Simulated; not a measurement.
Superlattices of relaxed bulk AlAs (F-43m, 23.49 Å³/atom, gap on the mesh 1.50 eV) and GaAs in the same structure; m/n counts planes of the exchanged element, first for AlAs. Cell and atoms are relaxed, and the formation energy counts from both relaxed end members.

The calculation used DFT PBE, scalar-relativistic, plane waves, PAW.

Plane waves to 420 eV, a k mesh through Γ of 8×8×2 on the computed 12-atom cell and Gaussian smearing (0.10 eV); no spin polarisation.

Start (5/1 along [001]):

```xyz
12
Lattice="4.0521 0.0000 0.0000 0.0000 4.0521 0.0000 0.0000 0.0000 17.1917" Properties=species:S:1:pos:R:3 pbc="T T T"
Al    0.0000    0.0000    0.0000
Al    2.0261    2.0261    2.8653
As    0.0000    2.0261    1.4326
As    2.0261    0.0000    4.2979
Al    0.0000    0.0000    5.7306
Al    2.0261    2.0261    8.5958
As    0.0000    2.0261    7.1632
As    2.0261    0.0000   10.0285
Al    0.0000    0.0000   11.4611
Ga    2.0261    2.0261   14.3264
As    0.0000    2.0261   12.8938
As    2.0261    0.0000   15.7591
```

Question: Relax it.

Answer: The free energy falls by 0 meV/atom.

* formation energy (meV/atom): 1.0
* volume (Å³/atom): 23.53
* gap on the mesh (eV): 1.40

Relaxed structure:
```
CELL_PARAMETERS angstrom
4.05390 0.00000 0.00000
0.00000 4.05390 0.00000
0.00000 0.00000 17.18360
ATOMIC_POSITIONS crystal
Al 0.00000 0.00000 0.00023
Al 0.50000 0.50000 0.16679
As 0.00000 0.50000 0.08350
As 0.50000 0.00000 0.25007
Al 0.00000 0.00000 0.33333
Al 0.50000 0.50000 0.49987
As 0.00000 0.50000 0.41660
As 0.50000 0.00000 0.58316
Al 0.00000 0.00000 0.66644
Ga 0.50000 0.50000 0.83333
As 0.00000 0.50000 0.74938
As 0.50000 0.00000 0.91729
```

It took 3.9 min on 2 threads of Arm Neoverse N1, on a shared host, peak memory 0.88 GiB.